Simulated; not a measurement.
The system is TaRu.

```xyz
2
Lattice="1.6541 -2.3416 0.0000 1.6541 2.3416 0.0000 0.0000 0.0000 4.1624" Properties=species:S:1:pos:R:3 pbc="T T T"
Ta    1.6541    0.0000    2.0812
Ru    0.0000    0.0000    0.0000
```

The cell comes from a database or a generator and needn't be the stable form of this composition.

Program: an electronic-structure code. Alike in all runs: task band structure; no spin polarisation; cell as given; k mesh 10 × 10 × 7; smearing fermi-dirac 0.05 eV; basis error allowed 0.001 eV/atom.

Task: Order these runs on this cell by their pressure, lowest first.
A. level PBEsol; potentials or basis all-electron LAPW, non-relativistic; cutoff (eV) 294
B. level LDA; potentials or basis all-electron LAPW, scalar-relativistic; cutoff (eV) 296
C. level PBEsol; potentials or basis all-electron LAPW, inner shells corrected to Dirac's equation; cutoff (eV) 296
D. level r2SCAN; potentials or basis all-electron LAPW, scalar-relativistic; cutoff (eV) 296

Result: B (-13.9 GPa), C (-8.6 GPa), D (-5.1 GPa), A (-0.1 GPa).

Caveats: relativity is left out, which matters for the heavier elements (some runs).

Not every run made on this cell is shown here.

Cost: 4 timed runs behind this (inputs of 2 atoms) needed 26 to 90 s of wall time each, on one thread of various AMD EPYC, Arm Neoverse and Intel Xeon processors. The hosts were shared, so the times are rough. The program was a development build.
